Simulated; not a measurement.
Crystal: TmGa3.

```
CELL_PARAMETERS angstrom
4.18800 0.00000 0.00000
0.00000 4.18800 0.00000
0.00000 0.00000 4.18800
ATOMIC_POSITIONS crystal
Tm 0.00000 0.00000 0.00000
Ga 0.50000 0.50000 0.00000
Ga 0.50000 0.00000 0.50000
Ga 0.00000 0.50000 0.50000
```

Below is the output of the program for this cell. Logs are shortened: lines on timing, memory, paths and dates and some standing lists are left out, and cuts for length are marked.

```text
Warning: where this run starts from atoms, the 4f shell of Tm (site 0, from 0) starts with a moment of 1.50 μB, by Hund's first rule and in the place of the 2.00 μB that the deck gives it, the electrons of either spin spread evenly over its orbitals. The first iterations hold it so, then one of them chooses the order of the orbitals in the run's own bands; that SCF has its whole band count from the start. To start from spheres of the given moment, with no order chosen, type scf.initial_density.shell_occupations: []
Warning: RAYON_NUM_THREADS=2 ignored (pool sized by the plan → 2); use --threads N
Engine: dft, x86_64-unknown-linux-gnu
Pseudopotentials: kind: paw
Pseudopotential: Tm, paw, valence charge 23, recommended cutoff 420 eV (normal), Tm.paw
Pseudopotential: Ga, paw, valence charge 13, recommended cutoff 420 eV (normal), Ga.paw
Functional definition: PBE
  parameter kappa = 0.804
  parameter beta = 0.06672455060314922
  exchange = pbe_x(kappa = kappa, mu = beta*pi^2/3)
  correlation = pbe_c(beta = beta)
Crystal: 4 atoms, lattice volume = 73.455 Å³
Basis set: ecut = 420 eV, 1365 PW (Γ), exchange–correlation on 60×60×60 points (8 copies of the dense FFT grid, shifted against one another)
Bands: 39, of which v1, the nominal top of the filled ones, is band 31 counted from 1 (30 counted from 0)
Symmetry: 48 space group operations
Space group: Pm-3m (ITA 221), of the structure as read, at distance tolerance 4.2e-5 Å
Magnetic group: BNS 221.92 (UNI 1594), of the structure as read, at distance tolerance 4.2e-5 Å
k-points: 20 of 343
Non-local potential: Tm, projectors of the file, l = 0: 3, l = 1: 2, l = 2: 2, l = 3: 3
Non-local potential: Ga, projectors of the file, l = 0: 2, l = 1: 2, l = 2: 3, l = 3: 1
PAW form: soft (Blöchl's): semilocal exchange-correlation on the pseudo side does not see the compensation charge
[... 74 lines left out ...]
Free energy (F): -24262.393992 eV
Harris-Foulkes:  -24262.393992 eV  (|F-HF|=2.56e-9)
Internal energy: -24262.393227 eV  (E = F + TS)
E sigma→0 (E₀):  -24262.393610 eV
Entropy (-TS):   -0.000766 eV (-0.191 meV/atom)
Fermi energy:    12.754904 eV
--- Per-component energies (eV) ---
  E_band       = 55.611737
  E_kinetic    = 710.827321
  E_local      = -10743.561394  (includes V_loc(G=0)·N_el)
  E_nonlocal   = 2737.867307
  E_hartree    = 4787.959182
  E_xc         = -380.362546
  E_vxc        = -378.295350  (∫ρ·V_xc dr)
  E_paw        = -13509.710708  (= ΣΔE_a)
  E_vpaw       = -1847.139928  (= ΣTr[D̂ρ^β])
  E_aug_tail   = -0.000336  (compensation charges beyond the density's cutoff)
  E_ewald      = -7865.412053
  E_smearing   = -0.000766  (= −TS)
  E_closure    = 0.000000  (closes the sum)
  Σ components = -24262.393992   (vs F -24262.393992, Δ=0.00e0)
--- Forces (eV/Å), atoms counted from 1 ---
  atom   1  Tm    -0.00000000     0.00000000     0.00000000
  atom   2  Ga    -0.00000000    -0.00000000     0.00000000
  atom   3  Ga     0.00000000    -0.00000000    -0.00000000
  atom   4  Ga     0.00000000     0.00000000     0.00000000
  max |Σ_I F_I| component: 3.60e-29 eV/Å
--- Stress (GPa, compression-positive) ---
        2.876973      -0.026406      -0.026479
       -0.026479       2.876973      -0.026406
       -0.026406      -0.026479       2.876973
  P = ⅓ Tr σ = 2.8770 GPa (28.770 kbar)
--- Band table (eV; the first three rows and the last of 120) ---
  k-point 0 ↑: bands = ["-37.2744", "-10.5156", "-10.5156", "-10.4850", "-2.1206", "-2.1086", "-2.1086", "-2.1078", "-1.9970", "-1.9970", "-1.8905", "-1.8905", "-1.8900", "-1.8308", "-1.8308", "-1.7307", "-1.7213", "-1.7199", "-1.7199", "2.3618", "9.5790", "9.5790", "10.4076", "11.0615", "11.0615", "11.4929", "11.5189", "11.5189", "11.5453", "11.6572", "11.9797", "11.9797", "16.0587", "16.2891", "16.3662", "16.3662", "17.6074", "17.6124", "17.6124"]
  k-point 1 ↑: bands = ["-37.2742", "-10.5296", "-10.5153", "-10.4889", "-2.1057", "-2.1039", "-2.0912", "-2.0906", "-1.9908", "-1.9836", "-1.8945", "-1.8868", "-1.8864", "-1.8402", "-1.8306", "-1.7411", "-1.7399", "-1.7398", "-1.7203", "2.5648", "8.5586", "9.7223", "10.4520", "11.1059", "11.2701", "11.4975", "11.5224", "11.5245", "11.6380", "11.7305", "11.9489", "12.3130", "15.6203", "15.6429", "15.6809", "16.3929", "16.7399", "18.1481", "18.7322"]
  k-point 2 ↑: bands = ["-37.2736", "-10.5668", "-10.5145", "-10.4912", "-2.0932", "-2.0664", "-2.0420", "-2.0414", "-1.9763", "-1.9484", "-1.9046", "-1.8795", "-1.8791", "-1.8679", "-1.8307", "-1.7948", "-1.7938", "-1.7648", "-1.7203", "3.1569", "6.9661", "10.1345", "10.4985", "11.2208", "11.3464", "11.5098", "11.5308", "11.5528", "11.6395", "11.7081", "11.8380", "13.3728", "13.9046", "15.0294", "15.0402", "16.5166", "17.7212", "18.2818", "19.2496"]
  k-point 59 ↓: bands = ["-36.7196", "-10.2051", "-10.2031", "-10.1858", "-2.0447", "-2.0351", "-2.0314", "-2.0310", "-1.9812", "-1.9810", "-1.9691", "-1.8937", "-1.8817", "-1.8815", "-1.8621", "-1.8619", "-1.7560", "-1.7549", "-1.7419", "6.5264", "7.2278", "7.2291", "9.2169", "10.5477", "10.7024", "10.7074", "12.1688", "12.2214", "12.2255", "12.6689", "12.6734", "12.6978", "12.9198", "16.0246", "18.1483", "18.1485", "19.4870", "19.5116", "19.8167"]
```

Write the input and the command behind it.

Single point with PBE, collinear spin, ferromagnetic start. The files as run (others can give the same):

input.yaml
```yaml
crystal:
  lattice:
    - [4.188, 0.0, 0.0]
    - [0.0, 4.188, 0.0]
    - [0.0, 0.0, 4.188]
  atoms:
    - { symbol: Tm, position: [0.0, 0.0, 0.0], spin: 2.0 }
    - { symbol: Ga, position: [0.5, 0.5, 0.0] }
    - { symbol: Ga, position: [0.5, 0.0, 0.5] }
    - { symbol: Ga, position: [0.0, 0.5, 0.5] }
hamiltonian:
  xc: pbe
  pseudopotentials: { kind: paw }
magnetization:
  spin_polarized: true
kpoints:
  mp_grid: { grid: [7, 7, 7] }
scf:
  occupations: { method: gaussian, width: 0.019 }
output:
  forces: true
  stress: true
  eigenvalues: true
```

Potentials or basis: built-in PAW.
Launch:
```console
$ dft run input.yaml --threads 2 --pin off --max-ram 5632MiB --backend cpu --events-out ev --progress --plain --runs-dir out
```

Caveat: the magnetic or orbital state may not be the lowest; spin-orbit coupling is left out, which moves the levels of the heavy elements; without U or exact exchange the f levels are misplaced, which can close gaps and shift moments and volumes.

A run of the PBE single point behind this (4 atoms in its input) took 61 s of wall time on 2 threads of Arm Neoverse V2, with a peak memory of 0.57 GiB. The host was shared with other jobs. The program was a development build.
